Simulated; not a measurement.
## RbGdS$_{2}$: relaxation

Launch command:

```bash
dft run input.yaml --threads 2 --pin off --max-ram 2560MiB --backend cpu --events-out ev --progress --plain --runs-dir out
```

The input file (plane waves):

```yaml
crystal:
  lattice:
    - [2.02700427, 1.17029853, 7.54414568]
    - [-2.02700427, 1.17029853, 7.54414568]
    - [0.0, -2.34058716, 7.54414568]
  atoms:
    - { symbol: Rb, position: [0.0, 0.0, 0.0] }
    - { symbol: Gd, position: [0.5, 0.5, 0.5], spin: 7, spin_axis: [0.0, -0.29632, 0.95509] }
    - { symbol: S, position: [0.2324, 0.2324, 0.2324] }
    - { symbol: S, position: [0.7676, 0.7676, 0.7676] }
kpoints:
  mp_grid: { grid: [5, 5, 5], shift: [0, 0, 0] }
magnetization:
  noncollinear: true
  spin_orbit: true
scf:
  occupations: { method: fermi_dirac }
  lower_state_search: "off"
hamiltonian:
  pseudopotentials: { kind: paw_fr }
  xc: pbe
basis:
  ecutwfc: 420
  fft_grid_basis: typed
relax:
  max_steps: 60
  cell: { p_target: 0.0 }
output:
  forces: true
  stress: true
  eigenvalues: true
  bader: true
  populations: true
  elf: true
  write_potential: true
  volumetric_format: npy
  dos:
    e_range: [-12, 8]
    de: 0.05
    projected: { site_lists: { Gd: [Gd], Rb: [Rb], S: [S] } }
    method: { smearing: { sigma: 0.1, scheme: gaussian } }
checkpoint:
  read: saved_state
```

Origin of the cell: a database entry, scaled a little.

The smearing width isn't typed, so it takes its default of 0.1 eV.

The saved state is a converged single point of the same cell, with its larger moments on Gd2 (non-collinear).

Steps («new basis» is an SCF on plane waves selected anew at the same cell):

```tsv
step	ΔF (meV/atom)	max force component (eV/Å)	P (GPa)	volume (Å³)	SCF iterations	step was
1	0.0	0.008	2.54	107.38	11	accepted
2	-10.2	0.160	-0.64	114.48	7	accepted
3	-11.4	0.053	0.04	113.62	6	accepted
4	-11.6	0.003	0.01	113.45	5	accepted
5	-11.7	0.003	0.02	113.45	6	new basis
```

Step 1, with forces in eV/Å:

```xyz
4
Lattice="2.027 1.170 7.544 -2.027 1.170 7.544 0.000 -2.341 7.544" Properties=species:S:1:pos:R:3:forces:R:3 pbc="T T T" step=1
Rb    0.000    0.000    0.000    0.000    0.000    0.000
Gd    0.000    0.000   11.316    0.000    0.000    0.000
S     0.000    0.000    5.260    0.000    0.000   -0.008
S     0.000    0.000   17.373    0.000    0.000    0.008
```

Step 2, with forces in eV/Å:

```xyz
4
Lattice="2.077 1.199 7.659 -2.077 1.199 7.659 0.000 -2.399 7.659" Properties=species:S:1:pos:R:3:forces:R:3 pbc="T T T" step=2
Rb    0.000    0.000    0.000    0.000    0.000    0.000
Gd    0.000    0.000   11.488    0.000    0.000    0.000
S     0.000    0.000    5.322    0.000    0.000   -0.160
S     0.000    0.000   17.655    0.000    0.000    0.160
```

Step 3, with forces in eV/Å:

```xyz
4
Lattice="2.070 1.195 7.656 -2.070 1.195 7.656 0.000 -2.390 7.656" Properties=species:S:1:pos:R:3:forces:R:3 pbc="T T T" step=3
Rb    0.000    0.000    0.000    0.000    0.000    0.000
Gd    0.000    0.000   11.484    0.000    0.000    0.000
S     0.000    0.000    5.296    0.000    0.000    0.053
S     0.000    0.000   17.672    0.000    0.000   -0.053
```

Step 5, with forces in eV/Å:

```xyz
4
Lattice="2.065 1.192 7.677 -2.065 1.192 7.677 0.000 -2.385 7.677" Properties=species:S:1:pos:R:3:forces:R:3 pbc="T T T" step=5
Rb    0.000    0.000    0.000    0.000    0.000    0.000
Gd    0.000    0.000   11.516    0.000    0.000    0.000
S     0.000    0.000    5.319    0.000    0.000   -0.003
S     0.000    0.000   17.713    0.000    0.000    0.003
```

| Property | Result |
| --- | --- |
| Free energy lowered by | 11.7 meV/atom |
| Volume change | 5.66 % |
| Final pressure | 0.02 GPa |
| Relaxation steps listed | 5 |
| Gap on the mesh | 1.56 eV |
| Total moment | 6.95 μB |

Caveats: f shells without a U or exact exchange are poorly placed; the relaxation held the start's symmetry, so the end may be a saddle point.

Time: 4.8 min on 2 threads of Intel(R) Xeon(R) Platinum 8259CL CPU @ 2.50GHz (Skylake/Cascade Lake), with other jobs on the host, peak memory 1.2 GiB, from a saved density.
